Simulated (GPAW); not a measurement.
Runs of GPAW 26.7.0 on BeS. Symmetry: F-43m, No. 216, cubic system. The conventional cell has a = 4.850 Å, b = 4.850 Å, c = 4.850 Å, α = 90.00°, β = 90.00°, γ = 90.00°. Around S (site symmetry -43m) lie 4 Be at 2.10 Å. Around Be (site symmetry -43m) lie 4 S at 2.10 Å. 

```csv
task,level,potentials or basis,cell,k mesh,cutoff (eV),smearing,eigensolver,optimizer,fmax,max steps,convergence,mesh quality,gap on the mesh (eV),pressure (GPa),relaxed volume (Å³/atom)
relaxation of cell and atoms,BLYP,"PAW data sets generated in the run's folder for this functional, pw",relaxed,9 × 9 × 9,800,fermi-dirac 0.05 eV,davidson,BFGS,0.02 eV/Å,60,density=1e-05 forces=0.0001,not flagged,3.55,0.1,14.94
relaxation of cell and atoms,revPBE+D4,"the program's PAW data sets (release 1.2.1) made for this functional, pw",relaxed,9 × 9 × 9,800,fermi-dirac 0.05 eV,-,BFGS,0.02 eV/Å,60,density=1e-05 forces=0.0001,not flagged,(a),0.0,13.91
relaxation of cell and atoms,PBE,"GPAW PAW data sets (gpaw-data 1.2.1), pw",relaxed,9 × 9 × 9,800,fermi-dirac 0.05 eV,-,BFGS,0.02 eV/Å,60,density=1e-05 forces=0.0001,not flagged,3.24,0.0,14.59
relaxation of cell and atoms,revPBE+D3(BJ),"the program's PAW data sets (release 1.2.1) made for this functional, pw",relaxed,9 × 9 × 9,800,fermi-dirac 0.05 eV,-,BFGS,0.02 eV/Å,60,density=1e-05 forces=0.0001,not flagged,(b),0.1,(c)
relaxation of cell and atoms,RPBE,"the program's PAW data sets (release 1.2.1) made for this functional, pw",relaxed,9 × 9 × 9,800,fermi-dirac 0.05 eV,-,BFGS,0.02 eV/Å,60,density=1e-05 forces=0.0001,not flagged,3.41,0.1,14.95
relaxation of cell and atoms,PBEsol,"PAW data sets generated in the run's folder for this functional, pw",relaxed,9 × 9 × 9,800,fermi-dirac 0.05 eV,-,BFGS,0.02 eV/Å,60,density=1e-05 forces=0.0001,not flagged,3.00,0.0,14.16
relaxation of cell and atoms,LDA,"the program's PAW data sets (release 1.2.1) made for this functional, pw",relaxed,9 × 9 × 9,800,fermi-dirac 0.05 eV,-,BFGS,0.02 eV/Å,60,density=1e-05 forces=0.0001,not flagged,2.93,0.1,13.87
relaxation of cell and atoms,revPBE,"the program's PAW data sets (release 1.2.1) made for this functional, pw",relaxed,9 × 9 × 9,800,fermi-dirac 0.05 eV,-,BFGS,0.02 eV/Å,60,density=1e-05 forces=0.0001,not flagged,3.37,0.1,14.87
```

Alike in all rows: no spin polarisation.

Q: Estimate the missing entries.

A: (a) 3.22; (b) 3.19; (c) 13.77.

Caveats: the real-space grid changes only in steps as the cell moves; an odd mesh through Γ misses points on the zone boundary, where band edges often lie.

Timing: 8 timed runs behind this (inputs of 2 atoms) took 34 to 72 s of wall time each (median 36 s), on one thread of Arm Neoverse V1. For example: LDA cell relaxation, 34 s; PBE cell relaxation, 35 s; BLYP cell relaxation, 36 s; RPBE cell relaxation, 37 s; revPBE cell relaxation, 37 s; revPBE+D4 cell relaxation, 72 s. This isn't a like-for-like benchmark. The hosts were shared, so the times are rough.
